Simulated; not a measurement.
Theory: DFT PBE, scalar-relativistic, plane waves, PAW. Cutoff 420 eV, Γ-centred meshes of about 0.25 Å⁻¹ or finer for metals and 0.3 Å⁻¹ for insulators (2π included), Gaussian smearing. No spin polarisation. Cell and atoms relax within the symmetry of the start, first on a coarse mesh.

One candidate of a structure search for ZrOs was built on the sites of a database cell of NbN (P6_3/mmc), with a guessed size:

```cif
data_structure
_symmetry_space_group_name_H-M 'P 1'
_symmetry_Int_Tables_number 1
_cell_length_a 3.1804
_cell_length_b 3.1804
_cell_length_c 5.9852
_cell_angle_alpha 90.000
_cell_angle_beta 90.000
_cell_angle_gamma 120.000
_cell_volume 52.43
loop_
_atom_site_label
_atom_site_type_symbol
_atom_site_fract_x
_atom_site_fract_y
_atom_site_fract_z
_atom_site_occupancy
Zr1 Zr 0.66667 0.33333 0.75000 1
Zr2 Zr 0.33333 0.66667 0.25000 1
Os1 Os 0.00000 0.00000 0.50000 1
Os2 Os 0.00000 0.00000 0.00000 1
```

Question: Where does the relaxation end?

Answer: It goes from P6_3/mmc at 13.1 Å³/atom to P6_3/mmc at 20.5 Å³/atom, and is of the nickel arsenide type. Conventional cell: a = 4.321 Å, c = 5.073 Å. Zr has 6 Os at 2.80 Å and 6 Zr at 3.56 Å; around Os lie 2 Os at 2.54 Å and 6 Zr at 2.80 Å.

Space group P6_3/mmc (No. 194). a = 4.321 Å, b = 4.321 Å, c = 5.073 Å, α = 90.00°, β = 90.00°, γ = 120.00°
| atom | site | symmetry | x | y | z |
| --- | --- | --- | --- | --- | --- |
| Zr | 2c | -6m2 | 0.6667 | 0.3333 | 0.7500 |
| Os | 2a | -3m. | 0.0000 | 0.0000 | 0.5000 |

Question: Compare it with the best structure found for ZrOs at this level.

Answer: It lies 0.39 eV/atom above the lowest cell, into which a cell as deposited in COD also relaxes. That cell is of the caesium chloride type. Space group Pm-3m (No. 221), cubic, a = 3.282 Å. Zr has 8 Os at 2.84 Å and 6 Zr at 3.28 Å; around Os lie 8 Zr at 2.84 Å and 6 Os at 3.28 Å. Counting all near atoms (those within 1.25 times the shortest distance at each site; a plus sign parts nearer from farther groups), the guess's end has Zr 6, Os 2+6 and the lowest cell has Zr 8+6, Os 8+6. The lowest cell has 17.7 Å³/atom and no gap on its mesh; the guess's end has none either.

These runs have no spin–orbit coupling, which can matter for Os. Trial moments fell under 0.15 μB along the way in P6_3/mmc; another start might hold them. The guess's end is held by its symmetry and can be a saddle point. Forms with larger cells weren't tried and may lie lower. Some types were kept out of the candidates beforehand, so the set may lack a known form.

Wall-clock times, where recorded: PBE single point (4 atoms), 11 s; PBE cell relaxation (5 runs, 2 to 4 atoms), 16 to 79 s each. They ran on one thread of Arm Neoverse V2. Launch command: `dft run input.yaml --threads 1 --pin off --max-ram 2560MiB --backend cpu --events-out ev --progress --plain --runs-dir out`. Each time covers all that its run computed. The hosts were shared, so the times are rough. The program was a development build.
